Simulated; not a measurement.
# AlAs: a single-point run

Aim: a sound single-point run of AlAs. The structure is shown as the input types it.

Computed with an electronic-structure code (density functional or hybrid calculation with the settings of its input, plane waves (as first typed), unless a step's input says otherwise).

7 further runs of the same task are left out: 4 for a known fault of the program, 3 that didn't finish.

## (1) Starting point

Symmetry: F-43m, No. 216, cubic system. The conventional cell has a = 5.678 Å, b = 5.678 Å, c = 5.678 Å, α = 90.00°, β = 90.00°, γ = 90.00°. Around Al (site symmetry -43m) lie 4 As at 2.46 Å. Around As (site symmetry -43m) lie 4 Al at 2.46 Å.

As a file:

```xyz
2
Lattice="0.0000 2.8389 2.8389 2.8389 0.0000 2.8389 2.8389 2.8389 0.0000" Properties=species:S:1:pos:R:3 pbc="T T T"
Al    0.0000    0.0000    0.0000
As    1.4195    1.4195    1.4195
```

## (2) Running it

input.yaml reads:

```yaml
crystal:
  lattice:
    - [0.0, 2.838925176, 2.838925176]
    - [2.838925176, 0.0, 2.838925176]
    - [2.838925176, 2.838925176, 0.0]
  atoms:
    - { symbol: Al, position: [0.0, 0.0, 0.0] }
    - { symbol: As, position: [0.25, 0.25, 0.25] }
kpoints:
  mp_grid: { grid: [6, 6, 6] }
hamiltonian:
  xc: r2scan
scf:
  occupations: { method: fixed }
  n_extra_bands: 4
  convergence: { dr2_threshold: 1.0e-20 }
  max_iter: 52
output:
  forces: true
  stress: true
  eigenvalues: true
```

Command:

```sh
$ dft run input.yaml --threads 4 --pin off --max-ram 3686MiB --backend cpu --events-out ev --progress --plain --runs-dir out
```

Q: Will this input give a usable result? If not, why, and what should change?

The run converged and reported no error. Convergence says nothing about whether the input makes sense.

In the input, scf.convergence.dr2_threshold is 1.0e-20. What could go wrong: threshold needlessly tight. Once met, so tight a threshold does no harm; it costs cycles.

Run again and compare: delete scf.convergence.dr2_threshold (the default then holds).

Of two timed runs behind this (inputs of 2 atoms), the shorter took 5 s of wall time and the longer 6.3 s, on 4 threads (processor not recorded). Of these: r2SCAN single point, 5 s. The program was a development build.
